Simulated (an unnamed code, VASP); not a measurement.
This is a calculation of GaSe for VASP 6.6.1.

INCAR

```
ALGO     = Normal         # electronic algorithm
EDIFF    = 1E-7           # SCF threshold, eV
ENCUT    = 520            # plane-wave cutoff, eV
GGA      = PE             # functional
ISIF     = 2              # what is computed and relaxed
ISMEAR   = -1             # smearing method
LASPH    = T              # aspherical terms in the spheres
LCHARG   = F              # write CHGCAR
LREAL    = F              # projectors in reciprocal space
LWAVE    = F              # write WAVECAR
NBANDS   = 27             # bands
NELM     = 100            # most SCF steps
PREC     = Accurate       # precision mode
SIGMA    = 0.05           # smearing width, eV
```

KPOINTS

```
k-points
0
Gamma
  8 8 8
```

POSCAR

```
GaSe
1.0
    1.8485674097      1.0672708916      8.5270018577
   -1.8485674097      1.0672708916      8.5270018577
    0.0000000000     -2.1345417832      8.5270018577
Se Ga
2 2
Direct
    0.5759746700      0.5759746700      0.5759746700
    0.7576723700      0.7576723700      0.7576723700
    0.9535395200      0.9535395200      0.9535395200
    0.0468134400      0.0468134400      0.0468134400
```

Potentials or basis: VASP PAW PBE potentials, release 64 (Se, Ga_d).

Run with:

```bash
$ cat potpaw_PBE.64/Se/POTCAR potpaw_PBE.64/Ga_d/POTCAR > POTCAR
$ mpirun -np 1 vasp_std > vasp.out
```

Task: Set up the same calculation for the unnamed code. Potentials there: unnamed-code PAW.

Result: As run (the cutoff follows the program's own potentials):

File input.yaml:

```yaml
crystal:
  lattice:
    - [1.8485674097, 1.0672708916, 8.5270018577]
    - [-1.8485674097, 1.0672708916, 8.5270018577]
    - [0.0, -2.1345417832, 8.5270018577]
  atoms:
    - { symbol: Se, position: [0.57597467, 0.57597467, 0.57597467] }
    - { symbol: Se, position: [0.75767237, 0.75767237, 0.75767237] }
    - { symbol: Ga, position: [0.95353952, 0.95353952, 0.95353952] }
    - { symbol: Ga, position: [0.04681344, 0.04681344, 0.04681344] }
hamiltonian:
  xc: pbe
  pseudopotentials: { kind: paw }
kpoints:
  mp_grid: { grid: [8, 8, 8] }
scf:
  occupations: { method: fermi_dirac, width: 0.05 }
output:
  forces: true
  stress: true
  eigenvalues: true
```

Potentials or basis: unnamed-code PAW.

The run is started by

```console
$ dft run input.yaml --threads 2 --pin off --max-ram 5120MiB --backend cpu --events-out ev --progress --plain --runs-dir out
```

Both were run:

|  | VASP | unnamed code | unnamed code less VASP |
| --- | --- | --- | --- |
| gap on the k mesh at the Fermi level (eV) | 1.61 | 1.62 | +0.015 |
| least direct gap on the mesh (eV) | 1.61 | 1.62 | +0.015 |
| pressure (GPa) | 6.0 | 5.9 | -0.15 |
| largest component of the traceless stress (GPa) | 0.35 | 0.34 | -0.010 |
| rms of the force components (eV/Å) | 0.358 | 0.343 | -0.0145 |

Atom by atom the forces differ by 0.016 eV/Å (rms over components). With one functional, cell and mesh, what is left measures potentials, basis and numerics. The two sets of potentials don't hold the same shells in valence.

A k mesh can miss the band edges.

Run times:

|  | VASP | unnamed code |
| --- | --- | --- |
| wall time | not given | 9 s |
| run on | 1 core | 2 threads |
| processor | Intel Xeon Platinum 8488C (Sapphire Rapids) | Intel Xeon at 2.7 GHz |
| launch command | `mpirun -np 1 vasp_std > vasp.out` | `dft run input.yaml --threads 2 --pin off --max-ram 5120MiB --backend cpu --events-out ev --progress --plain --runs-dir out` |

Each run was timed once on a shared host, so it is rough. A time includes anything else that the run computed. The unnamed code was a development build.
